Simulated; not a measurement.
# NbRu: do energies and stresses tell the same story?

Level of theory: DFT PBE, scalar-relativistic, plane waves, PAW.

Cutoff 420 eV; k points 14×14×12 on the computed 2-atom cell (Γ-centred); Gaussian smearing, width 0.10 eV; no spin polarisation.

Relaxed cell: P4/mmm, a = 3.059 Å, b = 3.059 Å, c = 3.417 Å, α = 90.00°, β = 90.00°, γ = 90.00°, 2 atoms in the primitive cell. Whether it is the stable form of this composition wasn't checked.

Energies at zero smearing and pressures from the stress tensor, at volumes with shape and atoms relaxed:
```tsv
V (Å³/atom)	E − E(first) (meV/atom)	P (GPa)
14.069	0.00	39.26
14.548	-98.71	27.04
15.028	-163.63	16.58
15.507	-199.50	7.62
15.987	-210.57	-0.02
16.467	-200.47	-6.53
16.946	-172.35	-12.07
17.586	-111.39	-18.19
```

Check P = −dE/dV between neighbouring volumes, and get the bulk modulus from the pressures alone.

With 1 eV/Å³ = 160.2 GPa:
```csv
middle V (Å³/atom),−ΔE/ΔV (GPa),mean P (GPa)
14.308,32.974,33.153
14.788,21.689,21.810
15.268,11.983,12.099
15.747,3.696,3.801
16.227,-3.372,-3.275
16.707,-9.395,-9.302
17.266,-15.272,-15.131
```

The two differ by 0.18 GPa at most. The mean of two end pressures misses the average over a step by about ΔV² P″/12, up to 0.16 GPa here; with that taken off 0.03 GPa remains. The stress is the derivative of the free energy, not of the energy at zero smearing, and with free energies 0.01 GPa remains. Around V = 15.987 Å³/atom, the two neighbours give B = −V ΔP/ΔV = 15.987 × 14.15 / 0.959 = 235.9 GPa, against B0 = 234.7 GPa from the Birch–Murnaghan fit of the energies.

Wall time of the runs with 2 atoms in the input, where recorded: PBE cell relaxation, 5.2 s on one thread of AMD EPYC 9R45 (Zen 5); PBE fixed-volume relaxation (7 runs), 13 to 17 s each on one thread (processor not recorded); PBE single point, 24 s on one thread (processor not recorded). This isn't a like-for-like benchmark. Some hosts were shared, so the times are rough. The program was a development build.
